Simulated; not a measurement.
**LiMg: what symmetry allows forces and stress to be**

```
Li Mg
1.0
     3.13622    0.00000    0.00000
    -1.56811    2.71605    0.00000
     0.00000    0.00000   10.11723
Li Mg
2 2
Direct
  0.66667 0.33333 0.62439
  0.37475 0.74951 0.37561
  0.33333 0.66667 0.87078
  0.66667 0.33333 0.12922
```

Method: DFT PBEsol, scalar-relativistic, plane waves, PAW.

Cutoff 420 eV; k points 15×15×4 on the computed 4-atom cell (Γ-centred); Gaussian smearing, width 0.10 eV; no spin polarisation.

This distorted cell has space group Cm, with 2 operations.

Problem. Without a calculation: in which directions can each atom feel a force?

Solution. A force must be left unchanged by every operation that keeps its atom in place, so it lies in the space that those operations leave fixed. Atoms that the group maps onto each other feel forces of one size.
```json
{"atom": "Li1", "site symmetry": "m", "operations at the site": "2", "equivalent to atom": "1", "allowed force (Cartesian)": "in the plane normal to (1.00, 0.00, 0.00)"}
{"atom": "Li2", "site symmetry": "m", "operations at the site": "2", "equivalent to atom": "2", "allowed force (Cartesian)": "in the plane normal to (1.00, 0.00, 0.00)"}
{"atom": "Mg3", "site symmetry": "m", "operations at the site": "2", "equivalent to atom": "3", "allowed force (Cartesian)": "in the plane normal to (1.00, 0.00, 0.00)"}
{"atom": "Mg4", "site symmetry": "m", "operations at the site": "2", "equivalent to atom": "4", "allowed force (Cartesian)": "in the plane normal to (1.00, 0.00, 0.00)"}
```

That leaves 8 independent force components of 12, tied by 2 conditions that the forces sum to zero, so 6 remain. A relaxation in this cell that keeps the symmetry moves the atoms in these directions alone.

Problem. And the stress tensor?

Solution. It must be invariant under the point group, which leaves 4 independent components: xz, xy vanish.

Problem. Do the computed values obey this?

Solution. Yes. Forces (eV/Å):
```
Li1  0.000  0.025 -0.023
Li2  0.000 -0.094  0.041
Mg3  0.000  0.004 -0.049
Mg4  0.000  0.065  0.031
```

Stress (GPa, compression positive, xx yy zz yz xz xy): -0.95 -0.15 0.36 -0.19 0.00 0.00. The program imposes the same operations on density, forces and stress, so this confirms the analysis and is no independent test of the calculation.

Time and hardware: the PBEsol single point behind this (4 atoms in its input) took 16 s of wall time on one thread (processor not recorded). Launch command: `dft run input.yaml --threads 1 --pin off --max-ram 1331MiB --backend cpu --events-out ev --progress --plain --runs-dir out`. The program was a development build.
